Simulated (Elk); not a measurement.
# ZrN (Fm-3m) in Elk: a series of runs

One crystal, ZrN, is run at these levels: TB-mBJ; tasks: band structure.

Program: Elk 11.2.3 (patched build). These are calculated values, not measurements. Logs are shortened: lines on timing, memory, paths and dates and some standing lists are left out, and cuts for length are marked.

**1. The crystal as given**

The structure is cubic, space group Fm-3m (No. 225). Conventional cell: a = 4.600 Å, b = 4.600 Å, c = 4.600 Å, α = 90.00°, β = 90.00°, γ = 90.00°. Zr (site symmetry m-3m) has 6 N at 2.30 Å as nearest neighbours. Around N (site symmetry m-3m) lie 6 Zr at 2.30 Å.

**2. Band structure, TB-mBJ**

elk.in reads:

```
tasks
  0
  21
  33
  43
  53

xctype
  100 208 12

rgkmax
  8.0

gmaxvr
  14.0

lmaxapw
  9

lmaxo
  8

nrmtscf
  1.5

nempty
  8

epsengy
  1e-05

maxscl
  80

stype
  3

swidth
  0.001837466

metagga
  .true.

plot1d
  10 80
  0.0 0.0 0.0
  0.5 0.0 0.5
  0.5 0.25 0.75
  0.375 0.375 0.75
  0.0 0.0 0.0
  0.5 0.5 0.5
  0.625 0.25 0.625
  0.5 0.25 0.75
  0.5 0.5 0.5
  0.375 0.375 0.75

plot3d
  0 0 0
  1 0 0
  0 1 0
  0 0 1
  17 17 17

tshift
  .false.

sppath
  './'

avec
  0.00000000000 4.34637008664 4.34637008664
  4.34637008664 0.00000000000 4.34637008664
  4.34637008664 4.34637008664 0.00000000000

atoms
  2
  'Zr.in'
  1
  0.5000000000 0.5000000000 0.5000000000   0.000 0.000 0.000
  'N.in'
  1
  0.0000000000 0.0000000000 0.0000000000   0.000 0.000 0.000

ngridk
  10 10 10
```

Zr.in reads:

```
 'Zr'                                       : spsymb
 'zirconium'                                : spname
  -40.0000                                  : spzn
   166291.1793                              : spmass
  0.316228E-06    2.4500    45.9575    600    : rminsp, rmt, rmaxsp, nrmt
  14                                        : nstsp
   1   0   1   2.00000  T                   : nsp, lsp, ksp, occsp, spcore
   2   0   1   2.00000  T
   2   1   1   2.00000  T
   2   1   2   4.00000  T
   3   0   1   2.00000  T
   3   1   1   2.00000  T
   3   1   2   4.00000  T
   3   2   2   4.00000  T
   3   2   3   6.00000  T
   4   0   1   2.00000  F
   4   1   1   2.00000  F
   4   1   2   4.00000  F
   4   2   2   2.00000  F
   5   0   1   2.00000  F
   1                                        : apword
    0.1500   0  F                           : apwe0, apwdm, apwve
   0                                        : nlx
   5                                        : nlorb
   0   2                                    : lorbl, lorbord
    0.1500   0  F                           : lorbe0, lorbdm, lorbve
    0.1500   1  F
   1   2                                    : lorbl, lorbord
    0.1500   0  F                           : lorbe0, lorbdm, lorbve
    0.1500   1  F
   2   2                                    : lorbl, lorbord
    0.1500   0  F                           : lorbe0, lorbdm, lorbve
    0.1500   1  F
   0   2                                    : lorbl, lorbord
    0.1500   0  F                           : lorbe0, lorbdm, lorbve
   -2.0002   0  T
   1   2                                    : lorbl, lorbord
    0.1500   0  F                           : lorbe0, lorbdm, lorbve
   -1.1708   0  T
```

N.in reads:

```
 'N'                                        : spsymb
 'nitrogen'                                 : spname
  -7.00000                                  : spzn
   25532.65216                              : spmass
  0.755929E-06    1.7000    34.9411    300    : rminsp, rmt, rmaxsp, nrmt
   4                                        : nstsp
   1   0   1   2.00000  T                   : nsp, lsp, ksp, occsp, spcore
   2   0   1   2.00000  F
   2   1   1   1.00000  F
   2   1   2   2.00000  F
   1                                        : apword
    0.1500   0  F                           : apwe0, apwdm, apwve
   0                                        : nlx
   3                                        : nlorb
   0   2                                    : lorbl, lorbord
    0.1500   0  F                           : lorbe0, lorbdm, lorbve
    0.1500   1  F
   1   2                                    : lorbl, lorbord
    0.1500   0  F                           : lorbe0, lorbdm, lorbve
    0.1500   1  F
   0   2                                    : lorbl, lorbord
    0.1500   0  F                           : lorbe0, lorbdm, lorbve
   -0.6770   0  T
```

Potentials or basis: APW+lo.

Launch:

```sh
$ OMP_NUM_THREADS=4 elk
```

INFO.OUT:

```text
┌─────────────────────────┐
│ Elk code version 11.2.3 │
└─────────────────────────┘

All units are atomic (Hartree, Bohr, etc.)

┌─────────────────────────────────────────────────┐
│ Ground-state run starting from atomic densities │
└─────────────────────────────────────────────────┘

Lattice vectors :
   0.000000000       4.346370087       4.346370087
   4.346370087       0.000000000       4.346370087
   4.346370087       4.346370087       0.000000000

Reciprocal lattice vectors :
 -0.7228083644      0.7228083644      0.7228083644
  0.7228083644     -0.7228083644      0.7228083644
  0.7228083644      0.7228083644     -0.7228083644

Unit cell volume      :    164.2139716
Brillouin zone volume :    1.510530505

Muffin-tin inner radius fraction :   0.1000000000E-01

Nuclei treated as point charges

Species : 1 (Zr)
 parameters loaded from : Zr.in
 name : zirconium
 nuclear charge    :   -40.00000000
 electronic charge :    40.00000000
 atomic mass :    166291.1793
 muffin-tin radius :    2.450000000
 number of radial points in muffin-tin :   1797
 inner part over the whole radius :   0.9948413318E-02
 number on inner part of muffin-tin    :   1184
 approximate nuclear radius :   0.8202877663E-04
 number of mesh points to nuclear radius :    427
 atomic positions (lattice), magnetic fields (Cartesian) :
  1 :   0.50000000  0.50000000  0.50000000    0.00000000  0.00000000  0.00000000

Species : 2 (N)
 parameters loaded from : N.in
 name : nitrogen
 nuclear charge    :   -7.000000000
 electronic charge :    7.000000000
 atomic mass :    25532.65216
 muffin-tin radius :    1.700000000
 number of radial points in muffin-tin :    897
 inner part over the whole radius :   0.9995451494E-02
 number on inner part of muffin-tin    :    583
 approximate nuclear radius :   0.4939692610E-04
 number of mesh points to nuclear radius :    185
 atomic positions (lattice), magnetic fields (Cartesian) :
  1 :   0.00000000  0.00000000  0.00000000    0.00000000  0.00000000  0.00000000

Total number of atoms per unit cell :    2
Total muffin-tin volume :    82.18039863
 ratio of muffin-tin to unit cell volume :   0.5004470559

Spin treatment :
 spin-unpolarised

Number of Bravais lattice symmetries :   48
Number of crystal symmetries         :   48
Crystal has inversion symmetry
Real symmetric eigensolver will be used

k-point grid :     10    10    10
k-point offset :    0.000000000       0.000000000       0.000000000
k-point set is reduced with full crystal symmetry group
Total number of k-points :       47

Muffin-tin radius times maximum |G+k| :    8.000000000
 using average radius
Maximum |G+k| for APW functions       :    3.855421687
Maximum (1/2)|G+k|²                   :    7.432138191
Maximum |G| for potential and density :    16.00000000
Constant for pseudocharge density :   10
 order of it for each species :   17  17
 order of it for pair densities of each species (exact exchange by exxq0 0: 19) :   17   8
Radial integration step length :    1

G-vector grid sizes :     32    32    32
Number of G-vectors :    11311

Maximum angular momentum used for
 APW functions            :    9
 outer part of muffin-tin :    8
 inner part of muffin-tin :    2

Total nuclear charge    :   -47.00000000
Total core charge       :    30.00000000
Total valence charge    :    17.00000000
Total excess charge     :    0.000000000
Total electronic charge :    47.00000000

Effective Wigner radius, rₛ :   0.9413285104

Number of empty states         :     16
Total number of valence states :     25
Total number of core states    :     30

Third-order local-orbitals added for an l without core states : T
Total number of local-orbitals :     21

Using Libxc version 7.0.0
Exchange-correlation functional :    100   208    12
 mgga_x_tb09; lda_c_pw
 gradient requirement :    6
 meta-GGA
 potential-only functional

Smearing type :    3
[... 16 lines left out ...]

Energies :
 Fermi                       :    -0.27657769889594
 sum of occupied eigenvalues :     -2295.4249727811
 electron kinetic            :      3908.5898553426
 core electron kinetic       :      3804.8579723077
 Coulomb                     :     -7434.6455106589
 Coulomb potential           :     -5825.7436190994
 nuclear-nuclear             :     -469.97194293421
 electron-nuclear            :     -8114.0718888532
 Madelung                    :     -4521.7737011092
 xc potential                :     -378.27120902431
 exchange                    :      0.0000000000000
 correlation                 :      0.0000000000000
 electron entropic           :    -0.56531558131127E-03
 total energy                :     -3526.0562206319

Density of states at Fermi energy :    51.51564897
 (states/Hartree/unit cell)

Estimated indirect band gap :   0.1431795144E-02
 from k-point 26 to k-point 2
Estimated direct band gap   :   0.2054009192E-02
 at k-point 2

Charges :
 core                        :    30.00000000
 valence                     :    17.00000000
 interstitial                :    1.462592408
 muffin-tins (core leakage)
  species : 1 (Zr)
   atom 1                    :    37.42462431     (  0.9427436751E-06)
  species : 2 (N)
   atom 1                    :    8.112783277     (  0.1975793429E-06)
 total in muffin-tins        :    45.53740759
 total calculated charge     :    46.99966326
 total charge                :    47.00000000
 error                       :   0.3367375338E-03

Tran-Blaha '09 constant c :    1.477196351

┌─────────────────┐
│ Loop number : 2 │
└─────────────────┘

Energies :
 Fermi                       :    -0.26801710736102
 sum of occupied eigenvalues :     -2293.5709092689
 electron kinetic            :      3843.4642233429
 core electron kinetic       :      3746.7560681159
 Coulomb                     :     -7432.9770834806
 Coulomb potential           :     -5825.0028293501
 nuclear-nuclear             :     -469.97194293421
 electron-nuclear            :     -8111.4673005321
 Madelung                    :     -4520.4756688055
 xc potential                :     -312.03230326167
 exchange                    :      0.0000000000000
 correlation                 :      0.0000000000000
 electron entropic           :    -0.55229705506157E-03
 total energy                :     -3589.5134124347

Density of states at Fermi energy :    50.29608763
 (states/Hartree/unit cell)

Estimated indirect band gap :   0.1062595758E-02
 from k-point 26 to k-point 2
Estimated direct band gap   :   0.2001839766E-02
 at k-point 2

Charges :
 core                        :    30.00000000
 valence                     :    17.00000000
 interstitial                :    1.488674739
 muffin-tins (core leakage)
  species : 1 (Zr)
   atom 1                    :    37.44791970     (  0.9729916393E-06)
  species : 2 (N)
   atom 1                    :    8.063405562     (  0.2004474478E-06)
 total in muffin-tins        :    45.51132526
 total calculated charge     :    46.99966565
 total charge                :    47.00000000
 error                       :   0.3343475604E-03

Tran-Blaha '09 constant c :    1.471558090

RMS change in Kohn-Sham potential (target) :    533.2190654     (   1000000.000    )
Absolute change in total energy (target)   :    63.45719180     (  0.1000000000E-05)

[... 28 loops left out; their totals and residuals stand in TOTENERGY.OUT and RMSDVS.OUT ...]

┌──────────────────┐
│ Loop number : 31 │
└──────────────────┘

Energies :
 Fermi                       :     0.50020454438413
 sum of occupied eigenvalues :     -2158.2358588308
 electron kinetic            :      3777.8883112902
 core electron kinetic       :      3700.9740757300
 Coulomb                     :     -7310.5323225135
 Coulomb potential           :     -5771.7381016731
 nuclear-nuclear             :     -469.97194293421
 electron-nuclear            :     -7919.8239847312
 Madelung                    :     -4424.6632716769
 xc potential                :     -164.38606844787
 exchange                    :      0.0000000000000
 correlation                 :      0.0000000000000
 electron entropic           :    -0.22725897858679E-03
 total energy                :     -3532.6442384823

Density of states at Fermi energy :    21.09609288
 (states/Hartree/unit cell)

Estimated indirect band gap :   0.2229552755E-02
 from k-point 15 to k-point 26
Estimated direct band gap   :   0.2871659289E-01
 at k-point 15

Charges :
 core                        :    30.00000000
 valence                     :    17.00000000
 interstitial                :    2.953885228
 muffin-tins (core leakage)
  species : 1 (Zr)
   atom 1                    :    37.69676492     (  0.7558704478E-05)
  species : 2 (N)
   atom 1                    :    6.349349855     (  0.4395078561E-06)
 total in muffin-tins        :    44.04611477
 total calculated charge     :    46.99976849
 total charge                :    47.00000000
 error                       :   0.2315129855E-03

Tran-Blaha '09 constant c :    1.247892079

RMS change in Kohn-Sham potential (target) :   0.1178194249E-01 (   1000000.000    )
Absolute change in total energy (target)   :   0.5523588698E-07 (  0.1000000000E-05)

Convergence targets achieved

┌──────────────────┐
│ Loop number : 32 │
└──────────────────┘

Energies :
 Fermi                       :     0.50020433184368
 sum of occupied eigenvalues :     -2158.2358760059
 electron kinetic            :      3777.8883295269
 core electron kinetic       :      3700.9740953026
 Coulomb                     :     -7310.5323531679
 Coulomb potential           :     -5771.7381305945
 nuclear-nuclear             :     -469.97194293421
 electron-nuclear            :     -7919.8240165656
 Madelung                    :     -4424.6632878707
 xc potential                :     -164.38607493822
 exchange                    :      0.0000000000000
 correlation                 :      0.0000000000000
 electron entropic           :    -0.22725885231991E-03
 total energy                :     -3532.6442508999

Density of states at Fermi energy :    21.09607865
 (states/Hartree/unit cell)

Estimated indirect band gap :   0.2229553134E-02
 from k-point 15 to k-point 26
Estimated direct band gap   :   0.2871658655E-01
 at k-point 15

Charges :
 core                        :    30.00000000
 valence                     :    17.00000000
 interstitial                :    2.953885152
 muffin-tins (core leakage)
  species : 1 (Zr)
   atom 1                    :    37.69676498     (  0.7558707861E-05)
  species : 2 (N)
   atom 1                    :    6.349349873     (  0.4395077278E-06)
 total in muffin-tins        :    44.04611485
 total calculated charge     :    46.99976849
 total charge                :    47.00000000
 error                       :   0.2315128816E-03

Tran-Blaha '09 constant c :    1.247892063

┌──────────────────────────────┐
│ Self-consistent loop stopped │
└──────────────────────────────┘

Wrote STATE.OUT
```

Run time: 67 s. Hardware: 4 threads of Arm Neoverse V2, shared host; peak memory 0.26 GiB.

Results:

| Property | Result |
| --- | --- |
| Band gap along the path | none (metal or under the smearing width) |
| Density of states at the Fermi level | 0.78 states/eV per cell |

Levels at the corners of the path, in eV from the Fermi level:
```tsv
point	band 5	band 6	band 7	band 8	band 9	band 10	band 11	band 12
Γ	-17.17	-3.12	-3.12	-3.12	-0.43	-0.43	-0.43	1.34
X	-16.76	-4.90	-3.60	-3.60	-3.28	3.01	4.22	4.22
W	-16.21	-5.81	-5.00	-5.00	0.96	0.96	4.23	4.26
K	-16.24	-5.73	-5.04	-4.89	-0.71	3.27	3.44	4.84
Γ	-17.17	-3.12	-3.12	-3.12	-0.43	-0.43	-0.43	1.34
L	-15.20	-7.77	-6.07	-6.07	2.87	2.87	2.90	5.29
U	-16.24	-5.73	-5.04	-4.89	-0.71	3.27	3.44	4.84
W	-16.21	-5.81	-5.00	-5.00	0.96	0.96	4.23	4.26
L	-15.20	-7.77	-6.07	-6.07	2.87	2.87	2.90	5.29
K	-16.24	-5.73	-5.04	-4.89	-0.71	3.27	3.44	4.84
```

Caveat: this is a model potential without an energy functional, so only levels have meaning.

**3. Band structure, TB-mBJ, spin-orbit coupling, no magnetisation**

Edit elk.in of step 2 so:

```diff
@@ -3,5 +3,2 @@
   21
-  33
-  43
-  53
 
@@ -26,3 +23,3 @@
 nempty
-  8
+  12
 
@@ -39,2 +36,8 @@
   0.001837466
+
+spinorb
+  .true.
+
+cmagz
+  .true.
 
@@ -55,12 +58,2 @@
   0.375 0.375 0.75
-
-plot3d
-  0 0 0
-  1 0 0
-  0 1 0
-  0 0 1
-  17 17 17
-
-tshift
-  .false.
```

Zr.in is that of step 2.

N.in is that of step 2.

Potentials or basis: APW+lo.

Launch:

```sh
$ OMP_NUM_THREADS=4 elk
```

Run time: 7 min. Hardware: 4 threads of Arm Neoverse V2, shared host; peak memory 0.87 GiB.

Results (log left out):

```yaml
Band_gap_along_the_path: none (metal or under the smearing width)
Density_of_states_at_the_Fermi_level: 0.77 states/eV per cell
```

Levels at the corners of the path, in eV from the Fermi level:
| point | band 12 | band 13 | band 14 | band 15 | band 16 | band 17 | band 18 | band 19 | band 20 | band 21 |
| --- | --- | --- | --- | --- | --- | --- | --- | --- | --- | --- |
| Γ | -3.16 | -3.10 | -3.10 | -3.10 | -3.10 | -0.46 | -0.46 | -0.46 | -0.46 | -0.38 |
| X | -4.90 | -3.64 | -3.64 | -3.55 | -3.55 | -3.28 | -3.28 | 3.01 | 3.01 | 4.16 |
| W | -5.81 | -5.07 | -5.07 | -4.93 | -4.93 | 0.94 | 0.94 | 0.98 | 0.98 | 4.17 |
| K | -5.73 | -5.05 | -5.05 | -4.87 | -4.87 | -0.71 | -0.71 | 3.26 | 3.26 | 3.44 |
| Γ | -3.16 | -3.10 | -3.10 | -3.10 | -3.10 | -0.46 | -0.46 | -0.46 | -0.46 | -0.38 |
| L | -7.76 | -6.07 | -6.07 | -6.06 | -6.06 | 2.85 | 2.85 | 2.85 | 2.85 | 2.94 |
| U | -5.73 | -5.05 | -5.05 | -4.87 | -4.87 | -0.71 | -0.71 | 3.26 | 3.26 | 3.44 |
| W | -5.81 | -5.07 | -5.07 | -4.93 | -4.93 | 0.94 | 0.94 | 0.98 | 0.98 | 4.17 |
| L | -7.76 | -6.07 | -6.07 | -6.06 | -6.06 | 2.85 | 2.85 | 2.85 | 2.85 | 2.94 |
| K | -5.73 | -5.05 | -5.05 | -4.87 | -4.87 | -0.71 | -0.71 | 3.26 | 3.26 | 3.44 |

Caveat: this is a model potential without an energy functional, so only levels have meaning; spin-orbit coupling enters by a second variation, which tends to give splittings of heavy p shells too low and no reliable volumes.
